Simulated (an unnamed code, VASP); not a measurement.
## Two plane-wave programs on GaAs

```
As Ga
1.0
     3.99359    0.00000    0.00000
    -1.99680    3.45855    0.00000
     0.00000    0.00000    6.58611
As Ga
2 2
Direct
  0.66667 0.33333 0.87402
  0.33333 0.66667 0.37402
  0.66667 0.33333 0.49998
  0.33333 0.66667 0.99998
```

Measurements of this composition are mostly on another form, of space group No. 216.

Alike in both runs: task single point; functional PBE; k mesh 8 × 8 × 4; occupations gaussian, width 0.012 eV; no spin polarisation.

|  | VASP | unnamed code |
| --- | --- | --- |
| version | VASP 6.6.1 | unnamed code |
| potentials or method | VASP PAW PBE potentials, release 64 (As, Ga_d) | unnamed-code PAW |
| plane-wave cutoff (eV) | 520 | 420 |
| valence electrons in the cell | 36 | 56 |

VASP gave:

| Property | Result |
| --- | --- |
| gap on the k mesh at the Fermi level (eV) | 0.47 |
| least direct gap on the mesh (eV) | 0.47 |
| pressure (GPa) | 2.9 |
| largest component of the traceless stress (GPa) | 0.07 |
| rms of the force components (eV/Å) | 0.008 |

Q: What did the unnamed code give for the same quantities?

A: gap on the k mesh at the Fermi level (eV): 0.47; least direct gap on the mesh (eV): 0.47; pressure (GPa): 2.7; largest component of the traceless stress (GPa): 0.08; rms of the force components (eV/Å): 0.008.

Atom by atom the forces differ by 0.000 eV/Å (rms over components). With one functional, cell and mesh, what is left measures potentials, basis and numerics. The two sets of potentials don't hold the same shells in valence.

A k mesh can miss the band edges.

Time and hardware:

- unnamed code: 6.6 s of wall time on 2 threads of an Intel Xeon at 2.5 GHz (Skylake/Cascade Lake), started by `dft run input.yaml --threads 2 --pin off --max-ram 5632MiB --backend cpu --events-out ev --progress --plain --runs-dir out`.

Each run was timed once on a shared host, so it is rough. A time includes anything else that the run computed. The unnamed code was a development build. These times show the scale of the cost.
